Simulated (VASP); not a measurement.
BaLiF3:

```
Ba Li F
1.0
     3.98858    0.00000    0.00000
     0.00000    3.98858    0.00000
     0.00000    0.00000    3.98858
Ba Li F
1 1 3
Cartesian
  0.0000 0.0000 0.0000
  1.9943 1.9943 1.9943
  0.0000 1.9943 1.9943
  1.9943 1.9943 0.0000
  1.9943 0.0000 1.9943
```

The cell comes from a database or a generator and needn't be the stable form of this composition.

| Quantity | Value |
| --- | --- |
| Program | VASP 6.6.1 |
| Task | relaxation of cell and atoms |
| Functional | PBE |
| Potentials or basis | VASP PAW PBE potentials, release 64 (Ba_sv, Li_sv, F) |
| Cutoff | 600 eV |
| k mesh | 6 × 6 × 6 |
| Occupations | gaussian, width 0.02 eV |
| Spin | no spin polarisation |

At the start: pressure 3.2 GPa; volume 12.69 Å³/atom.

Where does the relaxation end?

Over 3 steps the energy falls by 5.6 meV/atom and the volume is 13.24 Å³/atom (+4.3 %); space group Pm-3m (No. 221, to 0.05 Å).

The path:
```tsv
step	energy change (eV)	largest force (eV/Å)	pressure (GPa)	volume (Å³)
1	0.0000	0.0000	3.20	63.45
2	-0.0270	0.0000	0.44	65.81
3	-0.0278	0.0000	0.05	66.18
```

Final structure:
```cif
data_structure
_symmetry_space_group_name_H-M 'P 1'
_symmetry_Int_Tables_number 1
_cell_length_a 4.0449
_cell_length_b 4.0449
_cell_length_c 4.0449
_cell_angle_alpha 90.000
_cell_angle_beta 90.000
_cell_angle_gamma 90.000
_cell_volume 66.18
loop_
_atom_site_label
_atom_site_type_symbol
_atom_site_fract_x
_atom_site_fract_y
_atom_site_fract_z
_atom_site_occupancy
Ba1 Ba 0.00000 0.00000 0.00000 1
Li1 Li 0.50000 0.50000 0.50000 1
F1 F 0.00000 0.50000 0.50000 1
F2 F 0.50000 0.50000 0.00000 1
F3 F 0.50000 0.00000 0.50000 1
```

Caveat: the cutoff is under 1.25 times the usual one of these potentials, so pressure, stress and relaxed cells hold a basis-set (Pulay) error.

Timing: the PBE cell relaxation behind this (5 atoms in its input) needed 2.5 min of wall time on one MPI rank of Intel Xeon Platinum 8488C (Sapphire Rapids). Launch command: `mpirun -np 1 vasp_std > vasp.out`. The host was shared with other jobs.
